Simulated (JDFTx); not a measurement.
The system is ZnSe (Stilleite).

```
Se Zn
1.0
     0.00000    2.83380    2.83380
     2.83380    0.00000    2.83380
     2.83380    2.83380    0.00000
Se Zn
1 1
Cartesian
  4.2507 4.2507 4.2507
  0.0000 0.0000 0.0000
```

```yaml
Program: JDFTx 1.7.0 (patched build)
Task: single point
Functional: PBE
Potentials_or_basis: PseudoDojo-SR-PBE-0.5-standard
Cutoff: 1170 eV
Density_cutoff: 4680 eV
k_mesh: 8 × 8 × 8
Occupations: fermi-dirac, width 0.05 eV
Spin: no spin polarisation
```

On this cell: band gap on the k mesh 1.29 eV, direct.

The same run follows on a disturbed copy (atoms moved at random, drawn with an rms of 0.05 Å):

```
Se Zn
1.0
     0.00000    2.83380    2.83380
     2.83380    0.00000    2.83380
     2.83380    2.83380    0.00000
Se Zn
1 1
Direct
  0.74923 0.75242 0.74879
  0.99080 0.99135 0.00787
```

What does the disturbed cell give?

The energy moves by +4.3 meV/atom; band gap on the k mesh 1.23 eV, direct.

Cost: of two timed runs behind this (PBE single point; inputs of 2 atoms), the shorter took 2.5 min of wall time and the longer 23 min, on one thread of Arm Neoverse V1. Launch command: `jdftx -c 1 -i ZnSe.in -o ZnSe.out`. The hosts were shared with other jobs, which can slow a run.
